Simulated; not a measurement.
BiBrO: computed properties

All numbers below come from DFT PBEsol, scalar-relativistic, plane waves, PAW.

Plane waves to 420 eV, a k mesh through Γ of 8×8×4 on the computed 6-atom cell and Gaussian smearing (0.02 eV); no spin polarisation.

The structure is relaxed at this level of theory with its symmetry kept. Whether it is the stable form of this composition wasn't checked.

Symmetry: P4/nmm, No. 129, tetragonal system. Conventional cell: a = 3.906 Å, b = 3.906 Å, c = 8.284 Å, α = 90.00°, β = 90.00°, γ = 90.00°. Bi (site symmetry 4mm) has 4 O at 2.32 Å as nearest neighbours. Around Br (site symmetry 4mm) lie 4 Bi at 3.16 Å and 4 O at 3.41 Å. O (site symmetry -4m2) is surrounded by 4 Bi at 2.32 Å.

| Quantity | Value |
| --- | --- |
| Volume per atom | 142.2 bohr³ |
| Formation energy from the elements' standard states (Br, Hg as crystals; uncorrected) | -1.180 eV/atom |
| Kohn–Sham band gap | 2.12 eV, indirect from (0.000, 0.398, -0.500) to Z |
| Löwdin character of the top 1 eV of the valence band | Br 4p 70 %, O 2p 21 % |
| Löwdin character of the lowest 1 eV of the conduction band | Bi 6p 71 %, O 2s 9 % |
| Electron masses at the edge by Cartesian direction of the standard setting (m_e; degenerate bands sorted by energy; no spin-orbit coupling) | x: 0.24; y: 0.24; z: 2.8 |
| Hole masses at the edge by Cartesian direction of the standard setting (m_e; degenerate bands sorted by energy; no spin-orbit coupling) | x: 0.72; y: 0.72; z: 2.9 |
| Electronic dielectric constant xx, yy, zz of the standard setting (independent particles) | 7.8, 7.8, 6.4 |
| Bader charges (e) | Bi (2 in the cell) 1.75, Br (2 in the cell) -0.58, O (2 in the cell) -1.17 |

Spin-orbit coupling is left out, which matters for the bands of heavy elements.

Time and hardware: 14 of the runs behind this (inputs of 2 to 6 atoms) took 2.4 s to 5.1 min of wall time each (median 62 s), on 1 to 4 threads of Arm Neoverse V1 or Arm Neoverse V2 (where recorded). Among them: PBEsol cell relaxation, 30 s on 4 threads; PBEsol fixed-volume relaxation (7 runs), 54 to 80 s each on one thread; PBEsol single point, 98 s on one thread. Each time covers all that its run computed. Some hosts were shared, so the times are rough. The program was a development build.
